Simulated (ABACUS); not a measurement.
# TiSe2 (P-3m1) in ABACUS: a series of runs

One crystal, TiSe2, is run at these levels: PBE; tasks: single point.

The COD entry that gives the cell may itself be a prediction, so a difference from it is no test against experiment.

All numbers are computed with ABACUS 3.10.1; they aren't measurements. Logs are shortened: lines on timing, memory, paths and dates and some standing lists are left out, and cuts for length are marked.

## 1. Starting point

Symmetry: P-3m1, No. 164, trigonal system. Conventional cell: a = 3.536 Å, b = 3.536 Å, c = 6.004 Å, α = 90.00°, β = 90.00°, γ = 120.00°. Se (site symmetry 3m) has 3 Ti at 2.55 Å as nearest neighbours. Around Ti (site symmetry -3m) lie 6 Se at 2.55 Å.

## 2. Single point, PBE

Contents of INPUT:

```
INPUT_PARAMETERS
suffix              TiSe2
calculation         scf
basis_type          pw
pseudo_dir          ./
latname             hexagonal
symmetry            1
dft_functional      pbe
ecutwfc             87
pseudo_rcut         7
nspin               1
nbands              27
ks_solver           dav
smearing_method     fd
smearing_sigma      0.00367493
scf_thr             1e-08
scf_nmax            100
mixing_type         broyden
mixing_beta         0.7
cal_force           1
cal_stress          1
out_chg             1
out_pot             2
out_elf             1
```

Contents of STRU:

```
ATOMIC_SPECIES
Se 78.9710 Se.upf
Ti 47.8670 Ti.upf

LATTICE_CONSTANT
6.6820715767

LATTICE_PARAMETERS
1.6979638009

ATOMIC_POSITIONS
Direct

Se
0.0
2
0.6666666667 0.3333333333 0.7448000000 1 1 1
0.3333333333 0.6666666667 0.2552000000 1 1 1

Ti
0.0
1
0.0000000000 0.0000000000 0.0000000000 1 1 1
```

Contents of KPT:

```
K_POINTS
0
Gamma
6 6 4 0 0 0
```

Potentials or basis: unnamed-code NC PBE, plane waves.

Started as:

```
> OMP_NUM_THREADS=1 mpirun -np 4 abacus > log
```

running log:

```text
[... set-up lines left out ...]
 PW ALGORITHM --------------- ION=   1  ELEC=   1--------------------------------
 Notice: Threshold on eigenvalues was too large.
 hsover_error=0.44 > DRHO=0.218777
 Origin diag ethr = 0.01
 New diag ethr = 0.000497221

 Density error is 0.216225995093
                          Error Threshold = 0.000497220786322
----------------------------------------------------------
     Energy           Rydberg                 eV
----------------------------------------------------------
 E_KohnSham     -604.0296440913      -8218.2449205543
 E_Harris       -604.8208450835      -8229.0097623113
 E_Fermi        0.7548952173         10.2708763477
----------------------------------------------------------

 PW ALGORITHM --------------- ION=   1  ELEC=   2--------------------------------

 Density error is 4.36747363337
                          Error Threshold = 0.00049142271612
----------------------------------------------------------
     Energy           Rydberg                 eV
----------------------------------------------------------
 E_KohnSham     -603.6440330353      -8212.9984129807
 E_Harris       -594.2683940286      -8085.4363000981
 E_Fermi        0.6483763364         8.8216126228
----------------------------------------------------------

 PW ALGORITHM --------------- ION=   1  ELEC=   3--------------------------------

 Density error is 0.122592447062
                          Error Threshold = 0.00049142271612
----------------------------------------------------------
     Energy           Rydberg                 eV
----------------------------------------------------------
 E_KohnSham     -604.1299636230      -8219.6098378050
 E_Harris       -605.7742359005      -8241.9813098431
 E_Fermi        0.7618488604         10.3654855161
----------------------------------------------------------

 PW ALGORITHM --------------- ION=   1  ELEC=   4--------------------------------

 Density error is 0.012814479262
                          Error Threshold = 0.000278619197867
----------------------------------------------------------
     Energy           Rydberg                 eV
----------------------------------------------------------
 E_KohnSham     -604.1337128754      -8219.6608490020
 E_Harris       -604.8015626481      -8228.7474113177
 E_Fermi        0.7509979090         10.2178507489
----------------------------------------------------------

 PW ALGORITHM --------------- ION=   1  ELEC=   5--------------------------------

 Density error is 0.00113000942008
                          Error Threshold = 2.91238165046e-05
----------------------------------------------------------
     Energy           Rydberg                 eV
----------------------------------------------------------
 E_KohnSham     -604.1342610635      -8219.6683074835
 E_Harris       -604.2972741290      -8221.8862140231
 E_Fermi        0.7444098848         10.1282160804
----------------------------------------------------------

 PW ALGORITHM --------------- ION=   1  ELEC=   6--------------------------------

 Density error is 1.2391256131e-05
                          Error Threshold = 2.56820322744e-06
----------------------------------------------------------
     Energy           Rydberg                 eV
----------------------------------------------------------
 E_KohnSham     -604.1343643250      -8219.6697124273
 E_Harris       -604.1555265165      -8219.9576388145
 E_Fermi        0.7419583026         10.0948605939
----------------------------------------------------------

 PW ALGORITHM --------------- ION=   1  ELEC=   7--------------------------------

 Density error is 4.1649751531e-06
                          Error Threshold = 2.81619457522e-08
----------------------------------------------------------
     Energy           Rydberg                 eV
----------------------------------------------------------
 E_KohnSham     -604.1343690334      -8219.6697764884
 E_Harris       -604.1211089061      -8219.4893632018
 E_Fermi        0.7414783099         10.0883299575
----------------------------------------------------------

 PW ALGORITHM --------------- ION=   1  ELEC=   8--------------------------------

 Density error is 4.3178476455e-07
                          Error Threshold = 9.46585262068e-09
----------------------------------------------------------
     Energy           Rydberg                 eV
----------------------------------------------------------
 E_KohnSham     -604.1343691869      -8219.6697785774
 E_Harris       -604.1299792615      -8219.6100505781
 E_Fermi        0.7415899273         10.0898485911
----------------------------------------------------------

 PW ALGORITHM --------------- ION=   1  ELEC=   9--------------------------------

 Density error is 9.57099906501e-10
                          Error Threshold = 9.81329010341e-10
----------------------------------------------------------
     Energy           Rydberg                 eV
----------------------------------------------------------
 E_KohnSham     -604.1343692422      -8219.6697793294
 E_KS(sigma->0) -604.1339940797      -8219.6646749822
 E_Harris       -604.1342753547      -8219.6685019253
 E_band         -66.5682064113       -905.7069128342
 E_one_elec     -323.9649285250      -4407.7689801025
 E_Hartree      172.4918321217       2346.8717753144
 E_xc           -114.3722210827      -1556.1138996403
 E_Ewald        -338.2883014313      -4602.6484662067
 E_entropy(-TS) -0.0007503249        -0.0102086944
 E_descf        0.0000000000         0.0000000000
 E_exx          0.0000000000         0.0000000000
 E_Fermi        0.7416437990         10.0905815532
----------------------------------------------------------

 charge density convergence is achieved
 final etot is -8219.6697793 eV
 EFERMI = 10.090581553 eV
The vacuum level is 14.26765037 eV

 STATE ENERGY(eV) AND OCCUPATIONS    NSPIN == 1
 1/24 kpoint (Cartesian) = 0.0000 0.0000 0.0000 (1508 pws)
       1       -47.5200      0.0138889
       2       -37.3063      0.0138889
       3       -37.3063      0.0138889
       4       -37.3061      0.0138889
       5       -37.3061      0.0138889
       6       -37.2878      0.0138889
       7       -37.2878      0.0138889
       8       -37.2871      0.0138889
       9       -37.2871      0.0138889
      10       -37.2767      0.0138889
      11       -37.2763      0.0138889
      12       -23.7563      0.0138889
      13       -23.7409      0.0138889
      14       -23.7409      0.0138889
      15       -3.89316      0.0138889
      16       -2.46510      0.0138889
      17        4.73607      0.0138889
      18        7.76103      0.0138889
      19        7.76103      0.0138889
      20        10.2630    0.000427809
      21        10.5387    1.77920e-06
      22        10.5387    1.77920e-06
      23        10.5405    1.71708e-06
      24        10.5405    1.71708e-06
      25        10.7282    4.02456e-08
      26        13.3961    2.69850e-31
      27        13.3961    2.69850e-31

 2/24 kpoint (Cartesian) = -0.16667 0.096225 0.0000 (1495 pws)
       1       -47.5183      0.0833333
       2       -37.3062      0.0833333
       3       -37.3061      0.0833333
       4       -37.3059      0.0833333
       5       -37.3057      0.0833333
       6       -37.2880      0.0833333
       7       -37.2879      0.0833333
       8       -37.2871      0.0833333
       9       -37.2871      0.0833333
      10       -37.2765      0.0833333
      11       -37.2761      0.0833333
      12       -23.7634      0.0833333
      13       -23.7512      0.0833333
      14       -23.7459      0.0833333
      15       -3.60240      0.0833333
      16       -2.37094      0.0833333
      17        5.12809      0.0833333
      18        7.16541      0.0833333
      19        7.83160      0.0833333
      20        8.44565      0.0833333
      21        9.48754      0.0833329
      22        9.95997      0.0776369
      23        10.5239    1.43682e-05
      24        11.2573    6.12191e-12
      25        11.3333    1.33883e-12
      26        13.0429    1.89238e-27
      27        13.3397    5.00252e-30

 3/24 kpoint (Cartesian) = -0.33333 0.19245 0.0000 (1498 pws)
       1       -47.5148      0.0833333
       2       -37.3062      0.0833333
       3       -37.3058      0.0833333
       4       -37.3052      0.0833333
       5       -37.3048      0.0833333
       6       -37.2881      0.0833333
       7       -37.2881      0.0833333
       8       -37.2874      0.0833333
       9       -37.2869      0.0833333
      10       -37.2760      0.0833333
      11       -37.2757      0.0833333
      12       -23.8079      0.0833333
      13       -23.7559      0.0833333
      14       -23.7410      0.0833333
      15       -2.89138      0.0833333
      16       -2.19768      0.0833333
      17        5.84078      0.0833333
      18        6.19308      0.0833333
      19        6.62305      0.0833333
      20        7.86200      0.0833333
      21        8.59620      0.0833333
      22        8.82824      0.0833333
      23        10.2828     0.00174530
      24        11.4463    1.39801e-13
      25        11.6833    1.22034e-15
      26        13.3911    1.78980e-30
      27        13.5685    5.15312e-32

 4/24 kpoint (Cartesian) = 0.50000 0.86603 0.0000 (1537 pws)
       1       -47.5130      0.0416667
       2       -37.3063      0.0416667
       3       -37.3056      0.0416667
       4       -37.3048      0.0416667
       5       -37.3044      0.0416667
       6       -37.2882      0.0416667
       7       -37.2878      0.0416667
       8       -37.2878      0.0416667
       9       -37.2869      0.0416667
      10       -37.2757      0.0416667
      11       -37.2755      0.0416667
      12       -23.8300      0.0416667
      13       -23.7609      0.0416667
      14       -23.7359      0.0416667
      15       -2.30131      0.0416667
      16       -2.26045      0.0416667
      17        4.90848      0.0416667
      18        6.30159      0.0416667
      19        7.32563      0.0416667
      20        7.37892      0.0416667
      21        7.78849      0.0416667
      22        8.68273      0.0416667
      23        10.1768     0.00630925
      24        11.4367    8.46091e-14
      25        11.8221    3.80340e-17
      26        13.2894    6.84383e-30
      27        13.7212    1.21417e-33

 5/24 kpoint (Cartesian) = -0.16667 0.28868 0.0000 (1517 pws)
       1       -47.5157      0.0833333
       2       -37.3061      0.0833333
       3       -37.3058      0.0833333
       4       -37.3053      0.0833333
       5       -37.3052      0.0833333
       6       -37.2882      0.0833333
       7       -37.2880      0.0833333
       8       -37.2872      0.0833333
       9       -37.2871      0.0833333
      10       -37.2761      0.0833333
      11       -37.2758      0.0833333
      12       -23.7924      0.0833333
      13       -23.7580      0.0833333
      14       -23.7434      0.0833333
      15       -3.09802      0.0833333
      16       -2.23095      0.0833333
      17        5.84073      0.0833333
      18        6.59176      0.0833333
      19        6.89988      0.0833333
      20        7.72299      0.0833333
      21        8.25393      0.0833333
      22        9.22961      0.0833333
      23        10.6635    8.80107e-07
      24        11.5679    1.22703e-14
      25        11.6171    4.58514e-15
      26        12.6457    5.34019e-24
      27        13.6507    9.94680e-33

 6/24 kpoint (Cartesian) = 0.50000 0.67358 0.0000 (1546 pws)
       1       -47.5130       0.166667
       2       -37.3060       0.166667
       3       -37.3055       0.166667
       4       -37.3049       0.166667
       5       -37.3047       0.166667
       6       -37.2882       0.166667
       7       -37.2879       0.166667
       8       -37.2876       0.166667
       9       -37.2871       0.166667
      10       -37.2757       0.166667
      11       -37.2755       0.166667
      12       -23.8183       0.166667
      13       -23.7727       0.166667
      14       -23.7360       0.166667
      15       -2.43113       0.166667
      16       -2.13636       0.166667
      17        5.41364       0.166667
      18        6.28733       0.166667
      19        6.92725       0.166667
      20        7.31703       0.166667
      21        7.65751       0.166667
      22        8.15898       0.166667
      23        10.8964    1.66807e-08
      24        11.5096    7.87502e-14
      25        11.7477    6.73470e-16
      26        12.7411    1.58412e-24
      27        13.3897    3.67982e-30

[... levels at 18 further k points ...]

------------------------------------------------------------------------------------------
 TOTAL-FORCE (eV/Angstrom)
------------------------------------------------------------------------------------------
                       Se1         0.0000000000         0.0000000000        -0.0956547373
                       Se2         0.0000000000         0.0000000000         0.0956547373
                       Ti1         0.0000000000         0.0000000000         0.0000000000
------------------------------------------------------------------------------------------

----------------------------------------------------------------
 TOTAL-STRESS (KBAR)
----------------------------------------------------------------
         8.2344854063         0.0000000000        -0.0000000000
         0.0000000000         8.2344854063         0.0000000000
         0.0000000000         0.0000000000        26.2345855382
----------------------------------------------------------------
 TOTAL-PRESSURE: 14.234519 KBAR

 --------------------------------------------
 !FINAL_ETOT_IS -8219.6697793294424628 eV
 --------------------------------------------
```

Wall time 33 s (4 MPI ranks of Intel Xeon Platinum 8375C at 2.90GHz (Ice Lake), shared host); peak memory 0.32 GiB.

Results:

* Free energy: -8219.6698 eV
* Pressure: 1.4 GPa
* Largest force: 0.096 eV/Å
* Band gap on the k mesh: none (metal or under the smearing width)

Forces in eV/Å, atoms in the order of the input:
```
Se   0.000  0.000 -0.096
Se   0.000  0.000  0.096
Ti   0.000  0.000  0.000
```

Stress tensor (GPa, compression positive):
```
0.82 0.00 0.00
0.00 0.82 0.00
0.00 0.00 2.62
```

Caveat: this functional lacks dispersion, which binds the layers, so the pressure and a relaxed spacing across them are unreliable.

## 3. Single point, PBE

Edit INPUT of step 2 so:

```diff
@@ -8,6 +8,6 @@
 dft_functional      pbe
-ecutwfc             87
-pseudo_rcut         7
+ecutwfc             40
+pseudo_rcut         10
 nspin               1
-nbands              27
+nbands              16
 ks_solver           dav
@@ -21,4 +21,3 @@
 cal_stress          1
-out_chg             1
-out_pot             2
-out_elf             1
+ecutrho             320
+kpar                4
```

Edit STRU of step 2 so:

```diff
@@ -1,4 +1,4 @@
 ATOMIC_SPECIES
-Se 78.9710 Se.upf
-Ti 47.8670 Ti.upf
+Se 78.9710 se_pbe_v1.uspp.F.UPF
+Ti 47.8670 ti_pbe_v1.4.uspp.F.UPF
```

KPT is that of step 2.

Potentials or basis: GBRV ultrasoft 1.5 PBE, plane waves.

Started as:

```
> OMP_NUM_THREADS=1 mpirun -np 4 abacus > log
```

running log:

```text
ABACUS v3.10.1

               Atomic-orbital Based Ab-initio Computation at UStc

 ------------------------------------------------------------------------------------

 READING GENERAL INFORMATION
                           global_out_dir = OUT.TiSe2/
                           global_in_card = INPUT
                               pseudo_dir = ./
                              orbital_dir =
                                    DSIZE = 4
                                    GSIZE = 1

 READING UNITCELL INFORMATION
                                    ntype = 2
                  lattice constant (Bohr) = 6.68207
              lattice constant (Angstrom) = 3.536

 READING ATOM TYPE 1
                               atom label = Se
                      L=0, number of zeta = 1
                      L=1, number of zeta = 1
                      L=2, number of zeta = 1
             number of atom for this type = 2

 READING ATOM TYPE 2
                               atom label = Ti
                      L=0, number of zeta = 1
                      L=1, number of zeta = 1
                      L=2, number of zeta = 1
             number of atom for this type = 1

                        TOTAL ATOM NUMBER = 3
DIRECT COORDINATES
    atom                   x                   y                   z     mag                  vx                  vy                  vz
[... 370 lines left out ...]
 E_one_elec     -77.9593423619       -1060.6912684545
 E_Hartree      47.2607306368        643.0152283040
 E_xc           -77.4805348146       -1054.1767575655
 E_Ewald        -98.5207296015       -1340.4432936974
 E_entropy(-TS) -0.0007479259        -0.0101760545
 E_descf        0.0000000000         0.0000000000
 E_exx          0.0000000000         0.0000000000
 E_Fermi        0.5819489827         7.9178221093
----------------------------------------------------------

 charge density convergence is achieved
 final etot is -2812.3062675 eV
 EFERMI = 7.9178221093 eV

 STATE ENERGY(eV) AND OCCUPATIONS    NSPIN == 1
 1/6 kpoint (Cartesian) = 0.0000 0.0000 0.0000 (1883 pws)
       1       -49.6835      0.0138889
       2       -25.9139      0.0138889
       3       -25.8996      0.0138889
       4       -25.8996      0.0138889
       5       -6.06076      0.0138889
       6       -4.63069      0.0138889
[... 8 lines left out ...]
      15        8.55673    3.91917e-08
      16        11.2285    2.43667e-31
[... 77 lines left out ...]
       4       -25.8946       0.166667
       5       -4.59588       0.166667
       6       -4.29959       0.166667
[... 8 lines left out ...]
      15        9.57737    6.41441e-16
      16        10.5697    1.54184e-24

------------------------------------------------------------------------------------------
 TOTAL-FORCE (eV/Angstrom)
------------------------------------------------------------------------------------------
                       Se1         0.0000000000         0.0000000000        -0.1057240379
                       Se2         0.0000000000         0.0000000000         0.1057240379
                       Ti1         0.0000000000         0.0000000000         0.0000000000
------------------------------------------------------------------------------------------

----------------------------------------------------------------
 TOTAL-STRESS (KBAR)
----------------------------------------------------------------
         7.9191265482        -0.0000000000         0.0000000000
        -0.0000000000         7.9191265482        -0.0000000000
         0.0000000000         0.0000000000        26.6945390290
----------------------------------------------------------------
 TOTAL-PRESSURE: 14.177597 KBAR

 --------------------------------------------
 !FINAL_ETOT_IS -2812.3062674679376869 eV
 --------------------------------------------
```

Wall time 49 s (4 MPI ranks of Intel Xeon Platinum 8375C at 2.90GHz (Ice Lake), shared host); peak memory 0.88 GiB.

What came out:

| Item | Value |
| --- | --- |
| Free energy | -2812.3063 eV |
| Pressure | 1.4 GPa |
| Largest force | 0.106 eV/Å |
| Band gap on the k mesh | none (metal or under the smearing width) |

Forces on the atoms (eV/Å):
```
Se   0.000  0.000 -0.106
Se   0.000  0.000  0.106
Ti   0.000  0.000  0.000
```

Stress tensor (GPa, compression positive):
```
0.79 0.00 0.00
0.00 0.79 0.00
0.00 0.00 2.67
```

Levels at points of the mesh, in eV from the Fermi level:
```tsv
k point	band 8	band 9	band 10	band 11	band 12	band 13	band 14	band 15	band 16
(0.00, 0.00, 0.00)	-2.33	-2.33	0.17	0.45	0.45	0.45	0.45	0.64	3.31
(0.50, 0.50, 0.00)	-3.79	-2.77	-2.71	-2.30	-1.40	0.09	1.35	1.73	3.20
(0.00, 0.00, 0.50)	-2.59	-2.27	-2.27	0.23	0.23	0.44	0.44	1.21	3.63
(0.50, 0.50, 0.50)	-4.57	-2.72	-2.51	-1.22	-1.01	-0.17	1.35	1.70	3.09
```

Caveat: this functional lacks dispersion, which binds the layers, so the pressure and a relaxed spacing across them are unreliable.

(Continued in part 2 of 2.)
